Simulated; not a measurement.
## LiScF₄, one structure, two calculations

Cell: a COD entry, its atoms then relaxed with PBE in this cell.

```cif
data_LiScF4
_symmetry_space_group_name_H-M 'I4_1/a:1'
_symmetry_Int_Tables_number 88
_cell_length_a 4.9806
_cell_length_b 4.9806
_cell_length_c 10.0750
_cell_angle_alpha 90.000
_cell_angle_beta 90.000
_cell_angle_gamma 90.000
loop_
_atom_site_label
_atom_site_type_symbol
_atom_site_symmetry_multiplicity
_atom_site_Wyckoff_symbol
_atom_site_fract_x
_atom_site_fract_y
_atom_site_fract_z
Li Li 4 a 0.0000 0.5000 0.2500
Sc Sc 4 b 0.5000 0.0000 0.2500
F F 16 f 0.2871 0.3230 0.1702
```

One atom of each set is listed; the run and its k-mesh use a cell of 12 atoms with edges of 6.15, 6.15, 6.15 Å.

First run. The numbers come from a DFT calculation (PBE, plane waves and PAW, scalar-relativistic, 420 eV cutoff, Γ-centred 7×7×7 k-points, Fermi–Dirac smearing 0.02 eV).

| site | V_zz (10²¹ V/m²) | η |
| --- | --- | --- |
| Li | 0.15 | 0.00 |
| Sc | 0.19 | 0.00 |
| F | -4.53 | 0.85 |

Second run. The same atoms and settings, except that the gradients are read without the response of the frozen cores to their surroundings (frozen_core: stored), which the first run includes.

Task: Given the first result, estimate the second.

Result: 

| site | V_zz | η | change of V_zz |
| --- | --- | --- | --- |
| Li | 0.15 | 0.00 | 0.00 |
| Sc | 0.23 | 0.00 | +0.04 |
| F | -4.64 | 0.85 | -0.11 |

The largest change of V_zz is on F, from -4.53 to -4.64. In per cent, |V_zz| changes by +2 on F (all sites that start above 0.5).

For the first run: With these PAW files V_zz is typically within 2 to 3 % of all-electron values, but misses above 10 % occur on Li.

Of two timed runs behind this (inputs of 12 atoms), the shorter took 28 s of wall time and the longer 67 s, on one thread of Arm Neoverse V2. Launch command: `dft run input.yaml --threads 1 --pin off --max-ram 2560MiB --backend cpu --events-out ev --progress --plain --runs-dir out`. The hosts were shared with other jobs. The program was a development build.
